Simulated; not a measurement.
# MoS2 with Al replacing Mo — gradients around a point defect

Defect: Al replacing Mo, cell charge -1, 24 atoms; a supercell of MoS2 (space group P6_3/mmc) built from an entry of the Crystallography Open Database (COD), with the ions relaxed around the defect (PBE).

Space group P-6m2 (No. 187); a = 6.3380, c = 12.3240 Å, γ = 120.00°.

```
site  Wyckoff  site symmetry       x       y       z
  Al       1a           -6m2  0.0000  0.0000  0.0000
 Mo2       3j            mm2  0.9961  0.4981  0.0000
 Mo5       3k            mm2  0.1667  0.8333  0.5000
 Mo8       1f           -6m2  0.6667  0.3333  0.5000
  S9       2g            3m.  0.0000  0.0000  0.3729
 S10       6n            .m.  0.0003  0.5001  0.3728
 S13       6n            .m.  0.1653  0.8347  0.8758
 S16       2i            3m.  0.6667  0.3333  0.8721
```

One atom of each set is listed.

All values are calculated (DFT, PBE, plane waves and PAW, scalar-relativistic, 420 eV cutoff, Γ-centred 4×4×2 k-points, Fermi–Dirac smearing 0.01 eV, cell charge -1), not measured.

Conventions: |V_zz| ≥ |V_yy| ≥ |V_xx|, η = (V_xx − V_yy)/V_zz, C_Q = eQV_zz/h.

Moments used: Q(27Al) = 146.6 mb; Q(33S) = -69.40 mb; Q(95Mo) = -22.00 mb.

The last gradient column comes from a run on the pure host: its own cell of 6 atoms at the same lattice, PBE, 12×12×3 k-points, ions relaxed with PBE. Small differences can come from the two k-meshes.

**Question.** What gradients do the nuclei at and around the defect feel?

**Answer.** The run is not spin-polarised.

| site | atoms alike | distance (Å) | to the next image (Å) | V_zz (10²¹ V/m²) | η | C_Q (MHz) | V_zz (η) in the pure host |
| --- | --- | --- | --- | --- | --- | --- | --- |
| Al | 1 | 0.00 | 6.34 | -1.55 | 0.00 | -5.49 | Mo -7.62 (0.00) |
| S13 | 6 | 2.37 | 5.09 | -5.21 | 0.79 | 8.74 | -5.30 (0.00) |
| Mo2 | 3 | 3.17 | 3.17 | -10.85 | 0.55 | 5.77 | -7.62 (0.00) |
| S16 | 2 | 3.98 | 3.98 | -5.26 | 0.00 | 8.83 | -5.30 (0.00) |
| S9 | 2 | 4.60 | 7.73 | -5.34 | 0.00 | 8.97 | -5.30 (0.00) |
| S10 | 6 | 5.58 | 5.58 | -5.22 | 0.00 | 8.77 | -5.30 (0.00) |
| Mo5 | 3 | 6.43 | 6.43 | -7.71 | 0.01 | 4.10 | -7.62 (0.00) |
| Mo8 | 1 | 7.17 | 7.17 | -7.56 | 0.00 | 4.02 | -7.62 (0.00) |

Against the pure host, among the host's own atoms, the gradient tensor moves most on S13 at 2.37 Å, by 5.37 along its most changed direction (V_zz from -5.30 to -5.21); on Mo8, the farthest listed (7.17 Å), it moves by 0.06.

Away from the defect V_zz changes steadily on Mo from -10.85 at 3.17 Å to -7.56 at 7.17 Å.

The impurity has 6 S at 2.37 Å.

The defect repeats with the cell of 24 atoms, so it feels its images. Mo2, S16, S10, Mo5 and Mo8 lie about as near to a second image as to the first, so V_zz and η there (zeros too) aren't those beside a lone defect. The relaxation keeps the site symmetry -6m2 of the start, so the impurity can't leave its site; a start off the site could end lower. The gap on the mesh is only 0.13 eV, so the electronic state itself may be unsound. A uniform background compensates the cell's charge. Without spin–orbit coupling (the program notes it for Mo) the gradients can shift by some per cent, and by up to a factor of two as the program warns.

The relaxation (3 steps) took 89 s of wall time (89 s of CPU time) and 1 GiB at its peak, on 1 thread of Intel Xeon Platinum 8259CL CPU @ 2.50GHz (Skylake/Cascade Lake) (x86_64; 4 cores open to the job, memory cap 3.0 GiB, no GPU), a shared host with a load of 0.2 a core.
